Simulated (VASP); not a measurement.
**TlCl: single point with LDA**

The system is TlCl.

```
Tl Cl
1.0
     3.83400    0.00000    0.11981
     0.00000    3.83400    0.00000
     0.11981    0.00000    3.83400
Tl Cl
1 1
Direct
  0.00000 0.00000 0.00000
  0.50000 0.50000 0.50000
```

The cell isn't the ideal one: strain +0.0625 x Voigt [0, 0, 0, 0, 1, 0], atoms carried along.

```json
{"Program": "VASP 6.6.1", "Task": "single point", "Functional": "LDA", "Potentials or basis": "VASP PAW LDA potentials, release 64 (Tl_d, Cl)", "Cutoff": "520 eV", "k mesh": "8 × 8 × 8", "Occupations": "gaussian, width 0.05 eV", "Spin": "no spin polarisation", "Dipole correction": "no", "Further INCAR settings": "ALGO = Normal; EDIFF = 1e-07; NBANDS = 17"}
```

```
Pressure               : -3.0 GPa
Band gap on the k mesh : 1.81 eV, direct
```

Stress tensor (GPa, compression positive):
```
-3.05  0.00 -0.35
 0.00 -3.02  0.00
-0.35  0.00 -3.05
```

Levels at points of the mesh, in eV from the valence-band top:
| k point | band 8 | band 9 | band 10 | band 11 | band 12 | band 13 |
| --- | --- | --- | --- | --- | --- | --- |
| (0.00, 0.00, 0.00) | -1.71 | -1.59 | -1.46 | 7.39 | 7.57 | 7.60 |
| (0.50, 0.00, 0.00) | -1.15 | -1.13 | 0.00 | 1.81 | 6.30 | 6.33 |
| (0.00, 0.50, 0.00) | -1.17 | -1.08 | -0.02 | 1.82 | 6.16 | 6.56 |
| (0.50, 0.50, 0.00) | -3.11 | -3.11 | -1.09 | 4.67 | 4.73 | 8.12 |
| (0.50, 0.00, 0.50) | -3.14 | -3.07 | -1.10 | 4.44 | 4.95 | 8.14 |
| (0.50, 0.50, 0.50) | -2.12 | -2.03 | -1.80 | 2.09 | 2.29 | 2.47 |

Wall time 64 s on 1 thread of Intel(R) Xeon(R) Platinum 8488C (Sapphire Rapids), on a shared host, peak memory 0.21 GiB.

Caveat: spin-orbit coupling is left out, which as a rule narrows the gap of such compounds by several tenths of an eV. A k mesh can miss the band edges.
